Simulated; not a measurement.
A plane-wave DFT run (scalar-relativistic PAW potentials unless the input names others): input and command.

```yaml
crystal:
  lattice:
    - [3.661579871, 0.0, 0.0]
    - [-1.8307899355, 3.1710211862, 0.0]
    - [0.0, 0.0, 4.90891968]
  atoms:
    - { symbol: C, position: [0.0, 0.0, 0.39928] }
    - { symbol: Au, position: [0.0, 0.0, 0.019144] }
    - { symbol: "N", position: [0.0, 0.0, 0.627577] }
basis:
  ecutwfc: "20 eV"
kpoints:
  mp_grid: { grid: [9, 9, 6] }
hamiltonian:
  xc: pbe
  dispersion: d3bj
scf:
  occupations: { method: gaussian, width: 0.05 }
  max_iter: 50
output:
  forces: true
  eigenvalues: true
  stress: true
```

```bash
dft run input.yaml --threads 1 --pin off --max-ram 1228MiB --backend cpu --events-out ev --progress --plain --runs-dir out
```

Task: What is wrong with this input?

Result: The program refuses it, because of a cutoff far too low (basis.ecutwfc: 420 → "20 eV"). With the sound run's settings it is accepted.

Abridged log:
```
Error: inconsistent input (basis.ecutwfc, kpoints): the smallest per-k basis holds n_pw = 9 plane waves (k-point 0, counted from 0 among those solved) but the deck needs at least 15 band(s) per channel, and no run solves more bands than the smallest per-k basis has plane waves; raise basis.ecutwfc until the smallest per-k basis, which caps the automatic band count, holds at least 15 plane waves
```